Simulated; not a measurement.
Pa, DFT, PBE, PAW with the program's default frozen-core files, scalar-relativistic, run on 2 threads of Intel(R) Xeon(R) 6975P-C (Granite Rapids) on a shared host.

The geometry is COD entry 2310022, unchecked; take it as a test cell.

Command: `dft run input.yaml --threads 2 --pin off --max-ram 4096MiB --backend cpu --events-out ev --progress --plain --runs-dir out`

```yaml
crystal:
  lattice:
    - [-3.925, 3.925, 3.238]
    - [3.925, -3.925, 3.238]
    - [1.9625, 1.9625, -1.619]
  atoms:
    - { symbol: Pa, position: [0.0, 0.0, 0.0] }
    - { symbol: Pa, position: [0.0, 0.5, 0.0] }
    - { symbol: Pa, position: [0.5, 0.0, 0.0] }
    - { symbol: Pa, position: [0.5, 0.5, 0.0] }
kpoints:
  mp_grid: { grid: [4, 4, 7] }
scf:
  occupations: { method: fermi_dirac, width: 0.08 }
hamiltonian:
  xc: pbe
  pseudopotentials: { kind: paw }
output:
  forces: true
  stress: true
md:
  timestep: 1.5
  n_steps: 20
  ensemble: nve
  temperature: 1200
  initial_velocities: maxwell_boltzmann
  seed: 854827
```

Question: How large is the problem that the program sets up?

Answer: 58 irreducible k-points, 1967 plane waves at Γ, 61 bands.

Question: Estimate the wall time and the peak memory.

Answer: 87 s of wall time for 76 SCF iterations, with a peak of 0.76 GiB. Times on shared machines scatter by tens of per cent.
